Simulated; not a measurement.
Crystal: BN.

```
N B
1.0
     4.88009    0.00000    0.00000
     0.00000    2.59146    0.00000
     0.00000    0.00000    4.29205
N B
4 4
Direct
  0.32113 0.75000 0.10649
  0.67887 0.25000 0.89351
  0.17887 0.25000 0.60649
  0.82113 0.75000 0.39351
  0.34041 0.25000 0.90710
  0.15959 0.75000 0.40710
  0.84041 0.25000 0.59290
  0.65959 0.75000 0.09290
```

Measurements of this composition are mostly on another form, of space group No. 194.

```yaml
Program: an electronic-structure code
Task: single point
Functional: PBE
Potentials_or_basis: built-in PAW
Cutoff: "420 eV (not typed: the program's choice for these potentials)"
k_mesh: 6 × 10 × 6
Occupations: fermi-dirac, width 0.05 eV
Spin: no spin polarisation
```

On this cell: pressure -0.2 GPa; largest force 0.058 eV/Å; band gap on the k mesh 5.67 eV, indirect (least direct gap 6.27 eV).

The same run follows on a disturbed copy (atoms moved at random, drawn with an rms of 0.05 Å):

```
CELL_PARAMETERS angstrom
4.88009 0.00000 0.00000
0.00000 2.59146 0.00000
0.00000 0.00000 4.29205
ATOMIC_POSITIONS crystal
N 0.32675 0.76503 0.10403
N 0.68013 0.23817 0.89575
N 0.18433 0.26244 0.60508
N 0.83048 0.75108 0.39333
B 0.33249 0.26161 0.91296
B 0.15732 0.73057 0.41596
B 0.85065 0.27986 0.58898
B 0.66292 0.76025 0.09998
```

Problem. What does the disturbed cell give?

Solution. The energy moves by +49.6 meV/atom; pressure 2.6 GPa; largest force 3.285 eV/Å; band gap on the k mesh 5.33 eV, indirect (least direct gap 5.78 eV).

Forces on the atoms (eV/Å):
```
N   -1.137 -0.734  1.640
N    0.635  1.684 -0.547
N   -0.179 -1.585  1.074
N   -0.513  1.276 -0.169
B    1.373  0.117 -0.514
B    1.137  2.474 -1.837
B   -1.113 -2.222  1.578
B   -0.203 -1.012 -1.225
```

Stress tensor (GPa, compression positive):
```
 2.22  0.59  2.28
 0.59  4.87 -6.59
 2.28 -6.59  0.60
```

A k mesh can miss the band edges.

Time and hardware: of two timed runs behind this (PBE single point; inputs of 8 atoms), the shorter needed 1.4 s of wall time and the longer 4.8 s, on 4 threads of Arm Neoverse V2. Launch command: `dft run input.yaml --threads 4 --pin off --max-ram 10240MiB --backend cpu --events-out ev --progress --plain --runs-dir out`. The hosts were shared, and the program was a development build.
